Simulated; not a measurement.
# YSb: how the free axis answers a strain

YSb, Fm-3m, a = 6.117 Å. The structure is a COD entry; whether it is the stable form wasn't checked. The program: PBEsol, PAW, 420 eV, Γ-centred 12×12×10 mesh on 4 atoms, Gaussian smearing 0.10 eV; no spin polarisation. Series: biaxial strain in the a-b plane, c and atoms relaxed; x is the strain in per cent. The axes a, b, c are those of the computed cell (4.325, 4.325, 6.117 Å), along [1 1 0], [-1 1 0], [0 0 1] of the cell named above. y is the change of c in per cent of 6.117 Å.

| x (%) | y (%) |
| --- | --- |
| -6.0 | ? |
| -4.0 | 0.85 |
| -2.0 | 0.43 |
| 0.0 | 0.00 |
| 2.0 | -0.42 |
| 4.0 | -0.83 |
| 6.0 | -1.21 |

Fit y = c1 x + c2 x² to the other rows, say what c1 measures, and predict the missing y.

Least squares on the rows shown. y = −0.2095 x + 0.001113 x². With no stress along c, c1 = −2C12/C11 = -0.209. At x = -6.0 the fit asked for gives 1.30 %. The run gave 1.26 %, so the fit is 0.04 % too high, 1.6 % of the span of the series, against an rms of 0.007 % on the fitted rows. The row lies outside the fitted range. With a term in x³ added, a fit to the same known rows predicts 1.26 %, so most of the miss is curvature that the known rows already hold.

Wall time of the runs with 4 atoms in the input, where recorded: PBEsol single point, 15 s on one thread of Intel Xeon 6975P-C (Granite Rapids); PBEsol cell relaxation (6 runs), 2.8 to 3.3 min each on one thread of Arm Neoverse V2. Each time covers all that its run computed. The hosts were shared, so the times are rough. The program was a development build.
